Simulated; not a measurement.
# Bi2Pd3S2: a single-point run

Aim: the field gradients at the nuclei of Bi2Pd3S2, from a sound single-point run.

Method: DFT, PBE, plane-wave PAW, default files, scalar-relativistic.

### Step 1. Starting point

The structure is cubic, space group I2_13 (No. 199). The conventional cell has a = 8.389 Å, b = 8.389 Å, c = 8.389 Å, α = 90.00°, β = 90.00°, γ = 90.00°. Around Bi (site symmetry 3) lie 6 Pd at 2.79 to 3.10 Å. Around Pd (site symmetry 2) lie 2 S at 2.34 Å. S (site symmetry 3) has 3 Pd at 2.34 Å as nearest neighbours.

As a file:

```
Bi Pd S
1.0
    -4.19427    4.19427    4.19427
     4.19427   -4.19427    4.19427
     4.19427    4.19427   -4.19427
Bi Pd S
4 6 4
Direct
  0.50000 0.00000 0.49124
  0.00000 0.49124 0.50000
  0.49124 0.50000 0.00000
  0.00876 0.00876 0.00876
  0.53089 0.28089 0.25000
  0.21911 0.75000 0.96911
  0.75000 0.96911 0.21911
  0.28089 0.25000 0.53089
  0.25000 0.53089 0.28089
  0.96911 0.21911 0.75000
  0.50000 0.00000 0.94568
  0.55432 0.55432 0.55432
  0.00000 0.94568 0.50000
  0.94568 0.50000 0.00000
```

### Step 2. Running it

Contents of input.yaml:

```yaml
crystal:
  lattice:
    - [-4.1942720585, 4.1942720585, 4.1942720585]
    - [4.1942720585, -4.1942720585, 4.1942720585]
    - [4.1942720585, 4.1942720585, -4.1942720585]
  atoms:
    - { symbol: Bi, position: [0.5, 0.0, 0.49124196] }
    - { symbol: Bi, position: [0.0, 0.49124196, 0.5] }
    - { symbol: Bi, position: [0.49124196, 0.5, 0.0] }
    - { symbol: Bi, position: [0.00875804, 0.00875804, 0.00875804] }
    - { symbol: Pd, position: [0.53088559, 0.28088559, 0.25] }
    - { symbol: Pd, position: [0.21911441, 0.75, 0.96911441] }
    - { symbol: Pd, position: [0.75, 0.96911441, 0.21911441] }
    - { symbol: Pd, position: [0.28088559, 0.25, 0.53088559] }
    - { symbol: Pd, position: [0.25, 0.53088559, 0.28088559] }
    - { symbol: Pd, position: [0.96911441, 0.21911441, 0.75] }
    - { symbol: S, position: [0.5, 0.0, 0.94567945] }
    - { symbol: S, position: [0.55432055, 0.55432055, 0.55432055] }
    - { symbol: S, position: [0.0, 0.94567945, 0.5] }
    - { symbol: S, position: [0.94567945, 0.5, 0.0] }
kpoints:
  mp_grid: { grid: [6, 6, 6] }
scf:
  occupations: { method: gaussian, width: 1.0 }
  max_iter: 80
hamiltonian:
  xc: pbe
  pseudopotentials: { kind: paw }
output:
  forces: true
  stress: true
  populations: true
  efg:
    quadrupole_moments_barn: { Bi: -0.516, Pd: 0.66, S: -0.0694 }
    contact_densities: true
```

Launch:

```bash
dft run input.yaml --threads 1 --pin off --max-ram 2560MiB --backend cpu --events-out ev --progress --plain --runs-dir out
```

Q: Will this input give a usable result? If not, why, and what should change?

The program finished normally, with warnings (gradients without spin orbit). Convergence says nothing about whether the input makes sense.

The suspect setting: scf.occupations.method is gaussian; scf.occupations.width is 1.0. A smearing of this width stands for electrons at many thousands of kelvin; it empties bonding states and fills antibonding ones.

To check: set scf.occupations.method to fermi_dirac and scf.occupations.width to 0.05.

Timing: of two timed runs behind this (inputs of 14 atoms), the shorter needed 2.6 min of wall time and the longer 2.9 min, on one thread of Arm Neoverse N1. The hosts were shared, so the times are rough. The program was a development build.
